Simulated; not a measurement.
## Two inputs for B3H5

Cell: a Materials Project structure (computed, not necessarily an observed phase).

Space group Cmc2_1 (No. 36); a = 7.6556, b = 9.3482, c = 8.5967 Å.

| site | Wyckoff | site symmetry | x | y | z |
| --- | --- | --- | --- | --- | --- |
| B1 | 4a | m.. | 0.5000 | 0.8020 | 0.8669 |
| B3 | 8b | 1 | 0.6840 | 0.7077 | 0.7910 |
| B7 | 8b | 1 | 0.1070 | 0.0699 | 0.6753 |
| B11 | 4a | m.. | 0.5000 | 0.7412 | 0.6752 |
| H13 | 8b | 1 | 0.1748 | 0.0667 | 0.8175 |
| H17 | 8b | 1 | 0.6242 | 0.7329 | 0.9387 |
| H21 | 4a | m.. | 0.5000 | 0.9214 | 0.9126 |
| H23 | 8b | 1 | 0.3275 | 0.2549 | 0.7929 |
| H25 | 4a | m.. | 0.5000 | 0.1784 | 0.0685 |
| H27 | 8b | 1 | 0.2109 | 0.9765 | 0.0861 |

One atom of each set is listed; the run and its k-mesh use a cell of 32 atoms with edges of 6.04, 6.04, 8.60 Å.

Reference run. All values are calculated (DFT, PBE, plane waves and PAW, scalar-relativistic, 420 eV cutoff, Γ-centred 6×6×4 k-points, Fermi–Dirac smearing 0.05 eV), not measured.

Problem. The input is changed as follows: `hamiltonian.xc`: pbe → lda. What happens to V_zz (10²¹ V/m²) and η?

Solution. 

```json
{"site": "B1", "V_zz reference": "-1.77", "η reference": "0.38", "V_zz changed": "-1.78", "η changed": "0.33"}
{"site": "B3", "V_zz reference": "-2.16", "η reference": "0.18", "V_zz changed": "-2.17", "η changed": "0.21"}
{"site": "B7", "V_zz reference": "2.36", "η reference": "0.91", "V_zz changed": "2.39", "η changed": "0.90"}
{"site": "B11", "V_zz reference": "-0.98", "η reference": "0.04", "V_zz changed": "-1.03", "η changed": "0.05"}
{"site": "H13", "V_zz reference": "-1.10", "η reference": "0.17", "V_zz changed": "-1.10", "η changed": "0.18"}
{"site": "H17", "V_zz reference": "-1.06", "η reference": "0.47", "V_zz changed": "-1.06", "η changed": "0.47"}
{"site": "H21", "V_zz reference": "2.06", "η reference": "0.05", "V_zz changed": "2.06", "η changed": "0.04"}
{"site": "H23", "V_zz reference": "2.04", "η reference": "0.02", "V_zz changed": "2.05", "η changed": "0.02"}
{"site": "H25", "V_zz reference": "2.07", "η reference": "0.02", "V_zz changed": "2.08", "η changed": "0.01"}
{"site": "H27", "V_zz reference": "2.07", "η reference": "0.06", "V_zz changed": "2.07", "η changed": "0.05"}
```

The largest change of V_zz is on B11, from -0.98 to -1.03. In per cent, |V_zz| changes by +1 to +4 on B, 0 on H (all sites that start above 0.5). At these positions the changed run has forces up to 0.8 eV/Å, so its atoms aren't at their own equilibrium. SCF iterations: 7 and 8.

Cost: of two timed runs behind this (inputs of 32 atoms), the shorter needed 89 s of wall time and the longer 94 s, on one thread of Arm Neoverse V1. Launch command: `dft run input.yaml --threads 1 --pin off --max-ram 2560MiB --backend cpu --events-out ev --progress --plain --runs-dir out`. The hosts were shared, so the times are rough. The program was a development build.
